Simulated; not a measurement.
Crystal: LaCo2P2.

```
La Co P
1.0
    -1.90019    1.90019    5.50705
     1.90019   -1.90019    5.50705
     1.90019    1.90019   -5.50705
La Co P
1 2 2
Direct
  0.00000 0.00000 0.00000
  0.25000 0.75000 0.50000
  0.75000 0.25000 0.50000
  0.64965 0.64965 0.00000
  0.35035 0.35035 0.00000
```

The cell is a database's computed one.

Base run:

* Program: an electronic-structure code
* Functional: PBE
* Potentials or basis: built-in PAW
* Cutoff: 420 eV (not typed: the program's choice for these potentials)
* k mesh: 10 × 10 × 10
* Occupations: fermi-dirac, width 0.05 eV
* Spin: no spin polarisation

Its results: band gap on the k mesh none (metal or under the smearing width); pressure 1.4 GPa; largest force 0.570 eV/Å.

The run is repeated on the same cell with these changes: spin from no spin polarisation to collinear spin, random start. What comes out?

Band gap on the k mesh none (metal or under the smearing width); pressure 1.9 GPa; net moment 1.07 μB per cell; site moments La +0.01; Co +0.52; P +0.01 μB; largest force 0.518 eV/Å.

Caveats: the starting moments weren't kept (some runs).

Timing: of two timed runs behind this (PBE single point; inputs of 5 atoms), the shorter took 10 s of wall time and the longer 67 s, on 2 threads of Arm Neoverse V1. The hosts were shared, so the times are rough. The program was a development build.
